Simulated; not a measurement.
Input of a run:

The input run.py:

```python
import json

import ase.io
import numpy as np
from ase.calculators.calculator import CalculationFailed, Calculator
from ase.stress import full_3x3_to_voigt_6_stress
from ase.units import GPa

import dft as az

class DftCalculator(Calculator):
    implemented_properties = ["energy", "free_energy", "forces", "stress", "magmom"]

    def calculate(self, atoms, properties, system_changes):
        super().calculate(atoms, properties, system_changes)
        structure = atoms.copy()
        structure.set_constraint()
        structure.set_momenta(None)
        structure.set_masses(None)
        outcome = (
            az.Crystal.from_ase(structure)
            .calculation()
            .basis(xc_grid=2)
            .kpoints(11, 11, 6)
            .functional("rpbe")
            .pseudopotentials(kind="paw_fr")
            .spin("noncollinear", soc=True)
            .scf(tolerance=2e-10)
            .occupations(method="fermi_dirac", width=0.15)
            .forces()
            .stress()
            .run(threads=2)
        )
        if not outcome.report["converged"]:
            raise CalculationFailed("SCF not converged")
        report = outcome.report
        self.results = {
            "free_energy": report["lagrangian_ev"],
            "energy": report["lagrangian_ev"],
            "forces": np.array(report["forces_ev_ang"]),
            "stress": -GPa * full_3x3_to_voigt_6_stress(report["stress_gpa"]),
            "magmom": report["magnetization_mub"],
        }

np.set_printoptions(precision=5, suppress=True, linewidth=110)
atoms = ase.io.read("MoPd.cif")
atoms.info.pop("occupancy", None)
atoms.calc = DftCalculator()
print(f"free energy {atoms.get_potential_energy():.6f} eV")
print("forces (eV/A)", atoms.get_forces(), sep="\n")
print("stress (GPa, Voigt, tension positive)", atoms.get_stress() / GPa, sep="\n")
print(f"moment {atoms.get_magnetic_moment():.4f} muB")
```

Contents of MoPd.cif:

```cif
data_MoPd
_cell_length_a 2.79389608
_cell_length_b 2.79389608
_cell_length_c 4.56637100
_cell_angle_alpha 90.00000000
_cell_angle_beta 90.00000000
_cell_angle_gamma 120.00000000
_space_group_name_H-M_alt 'P-6m2'
_space_group_name_Hall 'P -6 2'
_space_group_IT_number 187
loop_
_space_group_symop_operation_xyz
'x,y,z'
'-x+y,-x,-z'
'-y,x-y,z'
'x,y,-z'
'-x+y,-x,z'
'-y,x-y,-z'
'-y,-x,-z'
'x,x-y,z'
'-x+y,y,-z'
'-y,-x,z'
'x,x-y,-z'
'-x+y,y,z'
loop_
_atom_site_label
_atom_site_type_symbol
_atom_site_symmetry_multiplicity
_atom_site_Wyckoff_symbol
_atom_site_fract_x
_atom_site_fract_y
_atom_site_fract_z
_atom_site_occupancy
Pd1 Pd 1 a 0.0000000000 0.0000000000 0.0000000000 1
Mo1 Mo 1 d 0.3333333333 0.6666666667 0.5000000000 1
```

Potentials or basis: built-in PAW.

The run is started by

```sh
$ python run.py
```

Task: Predict the pressure.

Result: 2.5 GPa.

Stress tensor (GPa, compression positive):
```
2.10 0.00 0.00
0.00 2.10 0.00
0.00 0.00 3.43
```

Caveat: the potentials were made for another functional, which shifts forces and pressure.

Cost: the RPBE single point with spin-orbit coupling behind this (2 atoms in its input) took 19 s (wall time) on 2 threads of Arm Neoverse N1. The host was shared, and the program was a development build.
